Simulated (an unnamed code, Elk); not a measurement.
## MoS2: the valence top measured from core levels

```yaml
crystal:
  lattice:
    - [3.16100, 0.00000, 0.00000]
    - [-1.58050, 2.73751, 0.00000]
    - [0.00000, 0.00000, 12.29500]
  atoms:
    - { symbol: Mo, position: [0.33333, 0.66667, 0.25000] }
    - { symbol: Mo, position: [0.66667, 0.33333, 0.75000] }
    - { symbol: S, position: [0.33333, 0.66667, 0.62750] }
    - { symbol: S, position: [0.66667, 0.33333, 0.12750] }
    - { symbol: S, position: [0.33333, 0.66667, 0.87250] }
    - { symbol: S, position: [0.66667, 0.33333, 0.37250] }
```

Atom numbers follow the list: Mo1, Mo2, S3, S4, S5, S6.

Conventional cell: a = 3.161 Å, b = 3.161 Å, c = 12.295 Å, α = 90.00°, β = 90.00°, γ = 120.00°. Mo (atom 1) is surrounded by 6 S at 2.37 Å. S (atom 3) has 3 Mo at 2.37 Å as nearest neighbours.

The geometry is COD entry 9007660, unchecked; take it as a test cell.

The calculation used DFT, PBE, all-electron APW+lo, Dirac cores, scalar-relativistic bands (Elk 11.2.3 with local patches).

Settings: a Γ-centred 9×9×2 k mesh, Fermi–Dirac smearing of 0.0816 eV, R·Kmax = 7.5 on the mean sphere radius, lmax = 10, no spin polarisation; local orbitals for empty d or f shells were added to the species files; the unnamed code's LAPW agrees with Elk's plain run of this crystal within 0.15 eV in the gap (where the two part, Elk's levels and gaps are left out).

The cell is scaled evenly. Fractional coordinates are held (clamped ions).

Sphere radii are held at Mo 2.22, S 1.88 bohr; cores are solved by the Dirac equation on point nuclei.

Only quantities that a quadratic follows smoothly over the whole series are listed; rougher ones are left out.

```
ln(V/Vcell)  Mo 3d5/2 below the valence top (eV)  S 2p3/2 below the valence top (eV)
    -0.0619                              216.929                             150.559
    -0.0408                              216.959                             150.523
    -0.0202                              216.982                             150.485
    -0.0101                              216.996                             150.468
     0.0000                              217.010                             150.452
     0.0100                              217.023                             150.437
     0.0198                              217.036                             150.422
     0.0583                              217.085                             150.366
```

Task: Fit the series: how does the valence top move against each core level?

Result: Least-squares fits y = p0 + p1 x + p2 x² to the rows give Mo 3d5/2 below the valence top (eV): p1 = 1.29, p2 = -0.018; S 2p3/2 below the valence top (eV): p1 = -1.6, p2 = 2.1. Were the core levels fixed on an absolute scale, p1 would be the deformation potential of the valence top; they shift too, and differently on each atom.

Task: One run, at ln(V/Vcell) = 0.0392, is withheld. Predict its row.

Result: The fits give 217.060, 150.393; the run gave 217.061, 150.393.

Wall time of the runs with 6 atoms in the input: unnamed code, 43 s. They ran on 2 threads of various Arm Neoverse and Intel Xeon processors. The hosts were shared, and the unnamed code was a development build.
